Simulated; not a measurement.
The system is KNi2S2.

```xyz
5
Lattice="-1.8955 1.8955 6.4145 1.8955 -1.8955 6.4145 1.8955 1.8955 -6.4145" Properties=species:S:1:pos:R:3 pbc="T T T"
Ni    1.8955    0.0000    3.2073
Ni    0.0000    1.8955    3.2073
K     0.0000    0.0000    0.0000
S     0.0000    0.0000    8.2106
S     0.0000    0.0000    4.6184
```

| Quantity | Value |
| --- | --- |
| Program | unnamed code |
| Task | relaxation of cell and atoms |
| Functional | RPBE |
| Dispersion | D4 |
| Potentials or basis | built-in PAW |
| Cutoff | 420 eV (not typed: the program's choice for these potentials) |
| k mesh | 10 × 10 × 10 |
| Occupations | fermi-dirac, width 0.05 eV |
| Spin | collinear spin, ferromagnetic start |
| Starting moments | [1.0, 1.0, 0.0, 0.0, 0.0] μB |

At the start: volume 18.44 Å³/atom.

How do energy, volume and symmetry change on relaxing?

It ends after 7 steps and the volume is 18.07 Å³/atom (-2.0 %); space group I4/mmm (No. 139, to 0.05 Å); moment 2.12 μB per cell.

Step by step:
```
step  energy change (eV)  largest force (eV/Å)  volume (Å³)
   1              0.0000                1.1502        92.19
   2             -0.1430                0.4848        93.83
   3             -0.1868                0.0702        91.99
   4             -0.1898                0.0160        90.96
   5             -0.1903                0.0059        90.31
   6             -0.1903                0.0014        90.34
   7             -0.1897                0.0012        90.34
```

Final structure:
```
Ni K S
1.0
    -1.84372    1.84372    6.64412
     1.84372   -1.84372    6.64412
     1.84372    1.84372   -6.64412
Ni K S
2 1 2
Cartesian
  1.8437 0.0000 3.3221
  0.0000 1.8437 3.3221
  0.0000 0.0000 0.0000
  0.0000 0.0000 8.6277
  0.0000 0.0000 4.6605
```

Caveat: the plane-wave basis is chosen anew once the cell has moved, so the energies of steps on either side of that aren't comparable; the PAW data sets come from PBE, with cores solved anew for the run's functional, which leaves a small shift of forces and pressure.

Run time: the RPBE+D4 cell relaxation behind this (5 atoms in its input) needed 73 s (wall time) on 2 threads of Intel Xeon 6975P-C (Granite Rapids), with a peak memory of 0.78 GiB. Command: `dft run input.yaml --threads 2 --pin off --max-ram 5632MiB --backend cpu --events-out ev --progress --plain --runs-dir out`. The host was shared, and the program was a development build.
